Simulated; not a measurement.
Crystal: Te3As2 (Kalgoorlieite).

```xyz
10
Lattice="7.1787 -2.0099 0.0000 7.1787 2.0099 0.0000 -0.8812 0.0000 9.8597" Properties=species:S:1:pos:R:3 pbc="T T T"
Te    8.1320    0.0000    9.5097
Te    5.3441    0.0000    0.3500
Te    2.6092    0.0000    6.5173
Te   10.8670    0.0000    3.3424
Te   13.3139    0.0000    7.0319
Te    0.1622    0.0000    2.8278
As    5.0590    0.0000    5.5155
As    8.4171    0.0000    4.3442
As   10.6914    0.0000    8.4715
As    2.7847    0.0000    1.3882
```

- Program: an electronic-structure code
- Task: relaxation of cell and atoms
- Functional: PBEsol
- Potentials or basis: built-in PAW
- Cutoff: 420 eV (not typed: the program's choice for these potentials)
- k mesh: 7 × 7 × 3
- Occupations: fermi-dirac, width 0.05 eV
- Spin: no spin polarisation

At the start: volume 28.45 Å³/atom.

Problem. How do energy, volume and symmetry change on relaxing?

Solution. It ends after 8 steps and the volume is 27.54 Å³/atom (-3.2 %); space group C2/m (No. 12, to 0.05 Å).

The path:
```csv
step,energy change (eV),largest force (eV/Å),volume (Å³)
1,0.0000,0.1576,284.53
2,-0.0180,0.1474,269.85
3,-0.0454,0.0625,276.72
4,-0.0480,0.0471,275.92
5,-0.0488,0.0248,276.28
6,-0.0498,0.0159,275.44
7,-0.0500,0.0090,275.41
8,-0.0484,0.0090,275.41
```

Final structure:
```
Te As
1.0
     7.07161   -2.01265   -0.05820
     7.07161    2.01265   -0.05820
    -0.94797    0.00000    9.68317
Te As
6 4
Direct
  0.62336 0.62336 0.96169
  0.37664 0.37664 0.03831
  0.21842 0.21842 0.65933
  0.78158 0.78158 0.34067
  0.97082 0.97082 0.71455
  0.02918 0.02918 0.28545
  0.38472 0.38472 0.55213
  0.61528 0.61528 0.44787
  0.79961 0.79961 0.85866
  0.20039 0.20039 0.14134
```

Caveat: the plane-wave basis is chosen anew once the cell has moved, so the energies of steps on either side of that aren't comparable; the PAW data sets come from PBE, with cores solved anew for the run's functional, which leaves a small shift of forces and pressure.

The PBEsol cell relaxation behind this (10 atoms in its input) needed 79 s of wall time on 4 threads of Intel Xeon 6975P-C (Granite Rapids), with a peak memory of 1.5 GiB. Command: `dft run input.yaml --threads 4 --pin off --max-ram 11264MiB --backend cpu --events-out ev --progress --plain --runs-dir out`. The host was shared, and the program was a development build.
